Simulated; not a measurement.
# CrPdO2: experiment and calculation

**Experimental background.**

“Magnetic structure of the conductive triangular-lattice antiferromagnet PdCrO2”, 2014, arxiv:1403.2804 reports, for a powder of CrPdO2 at 300 K: lattice constant a 2.9228 ± 0.0002 Å; lattice constant c 18.093 ± 0.001 Å.

How close the calculation comes is told below.

Level of theory: DFT PBE+U, scalar-relativistic, plane waves, PAW.

Cutoff 420 eV; k points 18×18×18 on the computed 4-atom cell (Γ-centred); Gaussian smearing, width 0.10 eV; U_eff Cr 3.70 eV on the d shells (Löwdin-orthogonalised atomic orbitals); collinear spin from starting moments 2.75 0 0 0 μB.

Relaxed structure, symmetry kept:

```yaml
crystal:
  lattice:
    - [1.49881, 0.86534, 6.03799]
    - [-1.49881, 0.86534, 6.03799]
    - [0.00000, -1.73068, 6.03799]
  atoms:
    - { symbol: Cr, position: [0.50000, 0.50000, 0.50000] }
    - { symbol: Pd, position: [0.00000, 0.00000, 0.00000] }
    - { symbol: O, position: [0.88874, 0.88874, 0.88874] }
    - { symbol: O, position: [0.11126, 0.11126, 0.11126] }
```

```
Space group                                                 : R-3m (No. 166)
Volume per atom                                             : 11.75 Å³
Kohn–Sham band gap                                          : none (metal)
Density of states at the Fermi level                        : 0.55 states/eV per cell
Löwdin character within 0.5 eV of the Fermi level           : Pd 4d 64 %, O 2p 17 %, unprojected 11 %
Bader charges (e)                                           : Cr (1 in the cell) 1.81, Pd (1 in the cell) 0.44, O (2 in the cell) -1.12
Total moment                                                : 2.98 μB per cell
Site moments (μB; atoms counted from 1 over the whole cell) : Cr (atom 1) 2.50, O (atom 3) -0.04, O (atom 4) -0.04
```

The state reached may not be the lowest one. The cell holds one magnetic atom, so it can only be ferromagnetic; an antiferromagnetic order may lie lower.

Only this magnetic start was tried.

Measured lattice constant a of CrPdO2: 2.9228 Å (300 K; powder; the paper above). This calculation gives 2.998 Å (+2.6 %). 2 values of this kind are on record (2.9228 to 2.923 Å); this one was drawn at random, those with a stated uncertainty first. 1 more, off the median of the measured values, is set aside. Measured lattice constant c of CrPdO2: 18.093 Å (300 K; powder; the paper above). This calculation gives 18.114 Å (+0.1 %). 3 values of this kind are on record (18.028 to 18.093 Å); this one was drawn at random among those near their median, those with a stated uncertainty first. The calculation is for 0 K without zero-point motion. The calculated magnetic order may not be the real one, and cell, gap and energy hang on it, so these differences aren't the functional's alone.

Cost: 1 run of about 5.2 core-minutes, on Arm Neoverse V1 (shared hosts).